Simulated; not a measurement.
## Trial inputs on ZnSe

All trials start from this input:

```yaml
crystal:
  lattice:
    - [0.0, 2.8324425407, 2.8324425407]
    - [2.8324425407, 0.0, 2.8324425407]
    - [2.8324425407, 2.8324425407, 0.0]
  atoms:
    - { symbol: Zn, position: [0.0, 0.0, 0.0] }
    - { symbol: Se, position: [0.75, 0.75, 0.75] }
basis:
  ecutwfc: 420
kpoints:
  mp_grid: { grid: [4, 4, 4] }
hamiltonian:
  xc: pbe
scf:
  occupations: { method: gaussian, width: 0.1 }
output:
  forces: true
  stress: true
  eigenvalues: true
```

Command:

```bash
dft run input.yaml --threads 1 --pin off --max-ram 1331MiB --backend cpu --events-out ev --progress --plain --runs-dir out
```

The run converges in 6 SCF iterations on 8 irreducible k-points: pressure 2.54 GPa, gap on the sampled k-points 1.28 eV.

Settings here are deliberately varied, not converged. Each trial's input is given as a difference from the reference's; energies are extrapolated to zero smearing where there is one, and pressure is positive in compression. Charged cells sit in a uniform background, and their pressures hang on that convention.

**Question.** Trial 1:

```diff
 basis:
-  ecutwfc: 420
+  ecutwfc: 590
+  xc_grid: 1
 kpoints:
-  mp_grid: { grid: [4, 4, 4] }
+  mp_grid: { kspacing: 0.64 }
 scf:
+  n_extra_bands: 3
```

What does the program give?

**Answer.** The run converges in 6 SCF iterations on 8 irreducible k-points: energy 1.57 meV per atom below the reference, pressure 2.53 GPa, gap on the sampled k-points 1.28 eV.

**Question.** Trial 2:

```diff
 crystal:
   atoms:
-    - { symbol: Se, position: [0.75, 0.75, 0.75] }
+    - { symbol: Se, position: [0.75, 0.75] }
 basis:
-  ecutwfc: 420
+  ecutwfc: 500
 kpoints:
-  mp_grid: { grid: [4, 4, 4] }
+  mp_grid: { grid: [2, 2, 2] }
 hamiltonian:
-  xc: pbe
+  xc: r2scan
 scf:
-  occupations: { method: gaussian, width: 0.1 }
+  occupations: { method: mp }
+  max_iter: 92
```

What does the program give?

**Answer.** The program refuses the input:

```text
Error: YAML parse error: error: line 8 column 21: invalid length 2, expected an array of length 3
```

Next try, with these keys changed back:

```diff
 crystal:
   atoms:
-    - { symbol: Se, position: [0.75, 0.75] }
+    - { symbol: Se, position: [0.75, 0.75, 0.75] }
```

The program refuses the input:

```text
Error: YAML parse error: error: line 16 column 26: unknown occupation method `mp` (expected fermi_dirac | gaussian | methfessel_paxton | cold | fixed | tetrahedron | tetrahedron_uncorrected | explicit)
```

Next try, with these keys changed back:

```diff
 scf:
-  occupations: { method: mp }
+  occupations: { method: gaussian, width: 0.1 }
```

The run converges in 7 SCF iterations on 3 irreducible k-points: pressure 5.85 GPa, gap on the sampled k-points 1.75 eV.

**Question.** Trial 3:

```diff
 kpoints:
-  mp_grid: { grid: [4, 4, 4] }
+  mp_grid: { kspacing: 0.89 }
 hamiltonian:
-  xc: pbe
+  xc: pw91
 scf:
+  max_iter: 80
+  convergence: { dr2_threshold: "1e-8 eV" }
+md:
+  timestep: 0.5
+  n_steps: 3
+  ensemble: nvt_nose_hoover
+  temperature: 1200
+  initial_velocities: maxwell_boltzmann
+  seed: 8
```

How does this run end?

**Answer.** The program refuses the input:

```text
Error: YAML parse error: error: line 14 column 7: hamiltonian.xc: unknown variant `pw91`, expected one of `lda`, `lda-pw`, `pw92`, `pbe`, `pbesol`, `rpbe`, `revpbe`, `blyp`, `pbe0`, `revpbe0`, `b3lyp`, `b3lyp5`, `hse06`, `wpbeh`, `hiss`, `lc_wpbe`, `cam_b3lyp`, `hf`, `r2scan` …
```

Next try, with these keys changed back:

```diff
 hamiltonian:
-  xc: pw91
+  xc: pbe
```

The trajectory runs its 3 steps, with temperatures 1200, 1200, 1198, 1196 K; at its end: pressure 3.52 GPa, largest force 0.077 eV/Å, gap on the sampled k-points 1.24 eV. It warns that the SCF threshold is loose for the stress.

**Question.** Trial 4:

```diff
 hamiltonian:
-  xc: pbe
+  xc: lda
+  hubbard: { sites: [{ species: Zn, l: d, u_eff: 2.6 }] }
+  dispersion: d3bjatm
 scf:
-  occupations: { method: gaussian, width: 0.1 }
+  occupations: { method: methfessel_paxton }
```

How does this run end?

**Answer.** The run converges in 8 SCF iterations on 8 irreducible k-points: pressure -5.00 GPa, gap on the sampled k-points 1.09 eV. It warns that the dispersion damping is borrowed from another functional. Under a U the state reached may not be the lowest.

**Question.** Trial 5:

```diff
 kpoints:
-  mp_grid: { grid: [4, 4, 4] }
+  mp_grid: { grid: [2, 2, 2] }
 scf:
-  occupations: { method: gaussian, width: 0.1 }
+  occupations: { method: tetrahedron }
+  convergence: { dr2_threshold: "1e-9 eV" }
```

What does the program give?

**Answer.** The run converges in 8 SCF iterations on 3 irreducible k-points: energy 702 meV per atom above the reference, pressure 8.01 GPa, gap on the sampled k-points 1.17 eV. It warns that the printed bands weren't solved further after the SCF; that the SCF threshold is loose for the stress; that forces and stress under tetrahedra may miss the energy's slope.

**Question.** Trial 6:

```diff
 scf:
-  occupations: { method: gaussian, width: 0.1 }
+  occupations: { method: fermi_dirac, width: "1000 K" }
+  mixing: { preconditioner: none }
+  max_iter: 77
```

How does this run end?

**Answer.** The run converges in 6 SCF iterations on 8 irreducible k-points: energy 0.01 meV per atom above the reference, pressure 2.54 GPa, gap on the sampled k-points 1.28 eV.

**Question.** Trial 7:

```diff
-basis:
-  ecutwfc: 420
+basis: {}
 hamiltonian:
+  hubbard: { sites: [{ species: Zn, l: d, u_eff: 3.4 }] }
 scf:
+  n_extra_bands: 3
```

What does the program give?

**Answer.** The run converges in 8 SCF iterations on 8 irreducible k-points: pressure 2.82 GPa, gap on the sampled k-points 1.38 eV.

**Question.** Trial 8:

```diff
 hamiltonian:
+  dispersion: rvv10
 scf:
+  max_iter: 88
```

What happens?

**Answer.** The program refuses the input:

```text
Error: inconsistent input (hamiltonian.dispersion, hamiltonian.xc): `dispersion: rvv10` has no transferable b for PBE exchange — Sabatini et al. (2013) fitted b=6.3 to rPW86, and the PBE refits of Peng & Perdew (2017) are task-dependent (b=6.6 S22 / b=10.0 layered). Use `xc: {exchange: rpw86 …
```

**Question.** Trial 9:

```diff
+total_charge: 0.25
 scf:
+  lower_state_search: standard
```

What happens?

**Answer.** The run converges in 9 SCF iterations on 8 irreducible k-points: pressure 1.86 GPa (with the neutralising background of the charged cell), no gap.

**Question.** Trial 10:

```diff
 hamiltonian:
-  xc: pbe
+  xc: lda
```

How does this run end?

**Answer.** The run converges in 6 SCF iterations on 8 irreducible k-points: pressure -2.98 GPa, gap on the sampled k-points 1.02 eV.